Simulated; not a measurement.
Space group R-3m:H (No. 166). a = 3.820 Å, b = 3.820 Å, c = 19.109 Å, α = 90.00°, β = 90.00°, γ = 120.00°
```json
{"atom": "Y", "site": "6c", "symmetry": "3m", "x": "0.3333", "y": "0.6667", "z": "0.9075"}
{"atom": "O", "site": "6c", "symmetry": "3m", "x": "0.3333", "y": "0.6667", "z": "0.7885"}
{"atom": "F", "site": "6c", "symmetry": "3m", "x": "0.6667", "y": "0.3333", "z": "0.7034"}
```

Equation of state of this YOF structure (not necessarily the ground state), with shape and atoms relaxed at each volume where symmetry leaves them free. Computed with DFT PBE, scalar-relativistic, plane waves, PAW.

Plane waves to 420 eV, a k mesh through Γ of 6×6×6 on the computed 6-atom cell and Gaussian smearing (0.02 eV); no spin polarisation.

```csv
V (Å³/atom),E − E(largest V) (meV/atom),P (GPa),gap on mesh (eV)
11.803,59.41,22.37,5.20
12.205,12.35,15.29,5.14
12.608,-18.30,9.30,5.09
13.010,-35.12,4.25,5.04
13.412,-40.35,0.00,4.98
13.815,-35.81,-3.51,4.93
14.217,-23.46,-6.23,4.90
14.754,0.00,-6.85,4.94
```

Q: Fit a third-order Birch–Murnaghan equation to E(V).

A: V0 = 13.42 Å³/atom, B0 = 121 GPa, B0' = 6.1.

Wall-clock times with 6 atoms in the input, where recorded: PBE cell relaxation, 19 s; PBE fixed-volume relaxation (7 runs), 20 to 62 s each. They ran on one thread of Arm Neoverse V1. The times give a sense of scale, and aren't a controlled comparison. The hosts were shared, so the times are rough. The program was a development build.
